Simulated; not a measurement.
Input and command of a plane-wave DFT calculation:

```yaml
crystal:
  lattice:
    - [6.51223075, 0.0, 0.0]
    - [0.0, 3.63174164, 0.0]
    - [0.0, 0.0, 4.99348361]
  atoms:
    - { symbol: Ti, position: [0.67568383, 0.25, 0.37178419] }
    - { symbol: Ti, position: [0.32431617, 0.75, 0.62821581] }
    - { symbol: Ti, position: [0.82431617, 0.75, 0.87178419] }
    - { symbol: Ti, position: [0.17568383, 0.25, 0.12821581] }
    - { symbol: Si, position: [0.54392999, 0.25, 0.85539789] }
    - { symbol: Si, position: [0.45607001, 0.75, 0.14460211] }
    - { symbol: Si, position: [0.95607001, 0.75, 0.35539789] }
    - { symbol: Si, position: [0.04392999, 0.25, 0.64460211] }
basis:
  ecutwfc: 420
kpoints:
  mp_grid: { grid: [4, 6, 4] }
hamiltonian:
  xc: pbe
scf:
  occupations: { method: gaussian, width: 0.1 }
  lower_state_search: "off"
output:
  forces: true
  stress: true
  eigenvalues: true
```

```bash
dft run input.yaml --threads 1 --pin off --max-ram 2560MiB --backend cpu --events-out ev --progress --plain --runs-dir out
```

Processor: Intel(R) Xeon(R) Platinum 8488C (Sapphire Rapids), 1 thread, on a host shared with other jobs.

Q: How long does it run, and how much memory does it take?

A: About 9.5 s on 1 thread of Intel(R) Xeon(R) Platinum 8488C (Sapphire Rapids), with other jobs on the host, peak memory 0.47 GiB. It solves 40 bands at 36 k points (the mesh reduced by the symmetry that the task leaves, which can be less than the crystal's) with about 2293 plane waves, in 6 SCF iterations.
